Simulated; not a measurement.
BaFeO3:

```
Ba Fe O
1.0
     4.02000    0.00000    0.00000
     0.00000    4.02000    0.00000
     0.00000    0.00000    4.02000
Ba Fe O
1 1 3
Cartesian
  0.0000 0.0000 0.0000
  2.0100 2.0100 2.0100
  2.0100 0.0000 2.0100
  0.0000 2.0100 2.0100
  2.0100 2.0100 0.0000
```

Base run:

* Program: an electronic-structure code
* Functional: PBEsol
* Potentials or basis: built-in PAW
* Cutoff: 420 eV (not typed: the program's choice for these potentials)
* k mesh: 7 × 7 × 7
* Occupations: fermi-dirac, width 0.05 eV
* Spin: no spin polarisation

Its results: band gap on the k mesh none (metal or under the smearing width); pressure -18.0 GPa.

The run is repeated on the same cell with these changes: spin from no spin polarisation to collinear spin, ferromagnetic start. What comes out?

Band gap on the k mesh none (metal or under the smearing width); pressure -12.3 GPa; net moment 3.86 μB per cell; site moments Ba +0.01; Fe +2.99; O +0.18 μB.

Caveats: semilocal functionals often make such compounds metallic where correlation or magnetic order opens a gap, which also shifts bond lengths; the PAW data sets come from PBE, with cores solved anew for the run's functional, which leaves a small shift of forces and pressure; a cell with one magnetic atom can't hold antiferromagnetic order, which such compounds often take (some runs).

Of two timed runs behind this (PBEsol single point; inputs of 5 atoms), the shorter took 1.3 s of wall time and the longer 4 s, on 2 threads of Arm Neoverse V2. Launch command: `dft run input.yaml --threads 2 --pin off --max-ram 5632MiB --backend cpu --events-out ev --progress --plain --runs-dir out`. The hosts were shared, so the times are rough. The program was a development build.
